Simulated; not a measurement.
Input and command of a calculation (plane waves; scalar-relativistic PAW potentials unless the input names others):

```yaml
crystal:
  lattice:
    - [4.1799449295, 0.0, 0.0]
    - [-2.0899724647, 3.6199384954, 0.0]
    - [0.0, 0.0, 6.7580825516]
  atoms:
    - { symbol: Li, position: [0.66666667, 0.33333333, 0.87687524] }
    - { symbol: Li, position: [0.33333333, 0.66666667, 0.37687524] }
    - { symbol: Br, position: [0.66666667, 0.33333333, 0.49812276] }
    - { symbol: Br, position: [0.33333333, 0.66666667, 0.99812276] }
basis:
  ecutwfc: 500
kpoints:
  mp_grid: { grid: [6, 5, 5] }
hamiltonian:
  xc: r2scan
scf:
  occupations: { method: gaussian, width: 0.02 }
  max_iter: 60
output:
  forces: true
  eigenvalues: true
  stress: true
```

```bash
dft run input.yaml --threads 1 --pin off --max-ram 1331MiB --backend cpu --events-out ev --progress --plain --runs-dir out
```

Abridged log:
```
Warning: crystal.symmetry: narrowed to the stabiliser of the k-point mesh — unitary ops 12 → 2; excluded 10 operations that carry a point of the 6×5×5 mesh (shift [0, 0, 0]) off the mesh (the run samples exactly the mesh kpoints.mp_grid names, as under crystal.symmetry.detect: false, and its converged state has the mesh's symmetry, not the crystal's; ε∞, the Born charges and the force constants of a linear response (`dielectric:` by the response, `phonons.method: dfpt`) are averaged over those of the crystal's operations that the state keeps within a tolerance, where `mesh_tensors`, `unaverage ...
Basis set: ecut = 500 eV, 2599 PW (Γ), exchange–correlation on 128×128×200 points (64 copies of the dense FFT grid, shifted against one another)
Bands: 14, of which v1, the nominal top of the filled ones, is band 10 counted from 1 (9 counted from 0)
Symmetry: 2 space group operations
k-points: 48 of 150 (time reversal used)
SCF iter   1: F=—  HF=-6002.914515 eV  |F-HF|=—  |Δ(HF+E_count)|=         —  Δρ=2.10e-3  dr2=5.08e-3  dr2_τ=5.74e-3  ethr=1.77e-3  ⟨swp⟩=7.8  Hψ=4521  notcnv=0
SCF iter   2: F=—  HF=-6002.952128 eV  |F-HF|=—  |Δ(HF+E_count)|=   3.76e-2  Δρ=1.17e-3  dr2=1.68e-3  dr2_τ=4.44e-5  ethr=2.54e-5  ⟨swp⟩=3.0  Hψ=1920  notcnv=0
SCF iter   3: F=—  HF=-6002.952495 eV  |F-HF|=—  |Δ(HF+E_count)|=   3.67e-4  Δρ=1.47e-4  dr2=3.11e-5  dr2_τ=6.60e-6  ethr=8.42e-6  ⟨swp⟩=3.0  Hψ=1344  notcnv=0
SCF iter   4: F=—  HF=-6002.952551 eV  |F-HF|=—  |Δ(HF+E_count)|=   5.54e-5  Δρ=4.40e-5  dr2=2.16e-6  dr2_τ=2.14e-7  ethr=1.55e-7  ⟨swp⟩=2.0  Hψ=1249  notcnv=0
SCF iter   5: F=—  HF=-6002.952551 eV  |F-HF|=—  |Δ(HF+E_count)|=   7.44e-7  Δρ=7.57e-6  dr2=1.12e-7  dr2_τ=8.37e-9  ethr=1.08e-8  ⟨swp⟩=2.0  Hψ=973  notcnv=0
SCF iter   6: F=-6002.952551 eV  HF=-6002.952551 eV  |F-HF|=1.21e-8  |Δ(HF+E_count)|=   9.18e-8  Δρ=2.55e-6  dr2=8.91e-9  dr2_τ=4.47e-10  ethr=5.00e-10  ⟨swp⟩=6.0  Hψ=3147  notcnv=0
SCF 1 converged in 6 iterations: F = -6002.952551 eV  dr2 = 8.91e-9
SCF converged after 6 iterations
Free energy (F): -6002.952551 eV
Harris-Foulkes:  -6002.952551 eV  (|F-HF|=1.21e-8)
Internal energy: -6002.952551 eV  (E = F + TS)
E sigma→0 (E₀):  -6002.952551 eV
Fermi energy:    2.463365 eV
--- Forces (eV/Å), atoms counted from 1 ---
  atom   1  Li    -0.00004156    -0.00002066    -0.00397210
  atom   2  Li     0.00004156     0.00002066    -0.00397210
  atom   3  Br    -0.00004937    -0.00002053     0.00401871
  atom   4  Br     0.00004937     0.00002053     0.00401871
--- Stress (GPa, compression-positive) ---
       -0.385884      -0.001006       0.000000
       -0.001006      -0.384906       0.000000
        0.000000       0.000000      -0.498624
  P = ⅓ Tr σ = -0.4231 GPa (-4.231 kbar)
```

One setting here is unusual or wrong in general: a mesh that breaks the symmetry (kpoints.mp_grid.grid: [6, 6, 4] → [6, 5, 5]). For this cell it did little harm to the result: the run converged in 6 SCF iterations (reference: 6) with an energy at zero smearing 0.01 meV/atom above the reference's, pressure -0.42 GPa, largest force 0.004 eV/Å, gap on the mesh 5.59 eV. The program drops the symmetry operations that the mesh breaks, which leaves more k-points to solve, 48 here. A reference run from the same start on usual settings converged with pressure -0.42 GPa, largest force 0.004 eV/Å, gap on the mesh 5.59 eV.

Of two timed runs behind this (inputs of 4 atoms), the shorter took 10 s of wall time and the longer 24 s, on one thread (processor not recorded). Of these: r2SCAN single point, 10 s. The program was a development build.
